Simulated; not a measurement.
**How much do the gradients of K₂Sn₂O₃ depend on the method?**

Cell: a Materials Project structure (computed, not necessarily an observed phase), atoms as given.

Space group I2_13 (No. 199); a = 8.3569 Å.

| site | Wyckoff | site symmetry | x | y | z |
| --- | --- | --- | --- | --- | --- |
| K | 8a | .3. | 0.2403 | 0.7597 | 0.2597 |
| Sn | 8a | .3. | 0.0043 | 0.0043 | 0.0043 |
| O | 12b | 2.. | 0.7500 | 0.4820 | 0.5000 |

One atom of each set is listed; the run and its k-mesh use a cell of 14 atoms with edges of 7.24, 7.24, 7.24 Å.

First run. Computed with an electronic-structure code: DFT, PBE, plane waves and PAW, scalar-relativistic, 420 eV cutoff, Γ-centred 4×4×4 k-points, Fermi–Dirac smearing 0.02 eV.

```json
{"site": "K", "V_zz (10²¹ V/m²)": "0.40", "η": "0.00"}
{"site": "Sn", "V_zz (10²¹ V/m²)": "-20.4", "η": "0.00"}
{"site": "O", "V_zz (10²¹ V/m²)": "9.20", "η": "0.02"}
```

Second run. The same atoms and settings, except that the functional is r2SCAN and the cutoff is 500 eV.

**Question.** What does the second run give?

**Answer.** 

```
site   V_zz     η  change of V_zz
   K   0.32  0.00           -0.08
  Sn  -21.8  0.00           -1.40
   O   9.25  0.01           +0.05
```

The largest change of V_zz is on Sn, from -20.4 to -21.8. In per cent, |V_zz| changes by +7 on Sn, +1 on O (all sites that start above 0.5). Isomer shifts (Sn against SnO₂, from the density at the nucleus and a line fitted to measured compounds for each functional; the lines scatter by about 0.1 mm/s, so smaller changes between functionals mean little): Sn 2.24 → 2.24 mm/s.

Without spin–orbit coupling (the program notes it for Sn) the gradients can shift by some per cent, and by up to a factor of two, as the program warns.
For the first run: The largest force is 0.4 eV/Å, so the atoms aren't at the calculated equilibrium and relaxing them would move these values.
For the second run: With these PAW files V_zz is typically within 2 to 3 % of all-electron values, but misses above 10 % occur on Sn.

Of two timed runs behind this (inputs of 14 atoms), the shorter took 25 s of wall time and the longer 54 s, on one thread of Arm Neoverse V2. Launch command: `dft run input.yaml --threads 1 --pin off --max-ram 2560MiB --backend cpu --events-out ev --progress --plain --runs-dir out`. The hosts were shared, so the times are rough. The program was a development build.
